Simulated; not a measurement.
# FeAgO$_{2}$, one cell by several methods

```xyz
4
Lattice="1.5196 0.8773 6.1967 -1.5196 0.8773 6.1967 0.0000 -1.7546 6.1967" Properties=species:S:1:pos:R:3 pbc="T T T"
Fe    0.0000    0.0000    9.2950
Ag    0.0000    0.0000    0.0000
O     0.0000    0.0000    2.0672
O     0.0000    0.0000   16.5228
```

Atom numbers follow the list: Fe1, Ag2, O3, O4.

The cell is COD entry 4331398, as deposited and not checked against the literature; nothing was relaxed.

Semilocal functionals without U often leave such compounds metallic or with too small a gap, and the real magnetic order may differ.

The magnetic state is the one reached from the start moments; no search over orders was made, so it needn't be the ground state.

All numbers are computed: DFT, PBE, PAW with the program's default frozen-core files, scalar-relativistic; DFT, PBE, all-electron LAPW, scalar-relativistic.

For PAW: a Γ-centred 13×13×13 k mesh, Fermi–Dirac smearing of 0.05 eV, cutoff 420 eV, spin-polarised from start moments Fe1 3 μB. LAPW targets a basis error of 1 meV/atom. The runs share mesh, smearing and spin set-up. Plane-wave (PAW) pressures include the program's estimate of the Pulay term.

Stress and pressure are positive in compression.

Levels count from the Fermi level.

PAW results:

```csv
quantity,PAW
pressure (GPa),3.76
stress xx (GPa),2.67
stress zz (GPa),5.94
"force on O3, z (eV/Å)",-0.023
moment of the cell (μB),4.681
highest filled spin-up level at H2 (eV),-0.171
lowest empty spin-up level at H2 (eV),5.108
highest filled spin-up level at S0 (eV),-0.198
lowest empty spin-up level at S0 (eV),5.368
highest filled spin-up level at F (eV),-0.040
lowest empty spin-up level at F (eV),0.115
```

(1) What does full-potential LAPW give for the same quantities?

## Answers

(1) 
```tsv
quantity	LAPW
pressure (GPa)	3.81
stress xx (GPa)	2.70
stress zz (GPa)	6.03
force on O3, z (eV/Å)	-0.020
moment of the cell (μB)	4.689
highest filled spin-up level at H2 (eV)	-0.172
lowest empty spin-up level at H2 (eV)	5.109
highest filled spin-up level at S0 (eV)	-0.199
lowest empty spin-up level at S0 (eV)	5.370
highest filled spin-up level at F (eV)	-0.041
lowest empty spin-up level at F (eV)	0.113
```

Run times: of two timed runs behind this (inputs of 4 atoms), the shorter needed 85 s of wall time and the longer 11 min, on one thread of Arm Neoverse V2. Launch command: `dft run input.yaml --threads 1 --pin off --max-ram 6144MiB --backend cpu --events-out ev --progress --plain --runs-dir out`. The hosts were shared, and the program was a development build.
